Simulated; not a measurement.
All numbers below come from DFT PBE, scalar-relativistic, plane waves, PAW. All cells share a 420 eV cutoff and Γ-centred k meshes spaced at most 0.3 Å⁻¹ (0.19 for metals, 2π included).

All energies are static (0 K, no zero-point motion). Larger cells and other orderings weren't all tried, so the list isn't exhaustive. For metals, differences of a few meV/atom aren't resolved. Spin–orbit coupling is left out. No run is spin-polarised.

7 distinct structures were compared, and only named types are asked about.

Q: Which is lower for CuAu, the nickel arsenide (Cu on Ni sites) or the CuAu (L1_0) structure, and by how much?

A: The CuAu (L1_0) structure, by 220 meV/atom. It takes 15.0 Å³/atom against 16.9.

Q: Which is lower for CuAu, the FeSi (B20) or the rock salt structure, and by how much?

A: The FeSi (B20) structure, by 227 meV/atom. It takes 15.4 Å³/atom against 17.1.

Q: Which is lower for CuAu, the caesium chloride or the CuPt (L1_1) structure, and by how much?

A: The caesium chloride structure, by 60 meV/atom. It takes 15.0 Å³/atom against 15.3.

Run times: 11 of the runs behind this (PBE cell relaxation) took 4.4 s to 4.6 min of wall time each (median 83 s), on one thread of various AMD EPYC, Arm Neoverse and Intel Xeon processors (where recorded). Some hosts were shared, and the program was a development build.
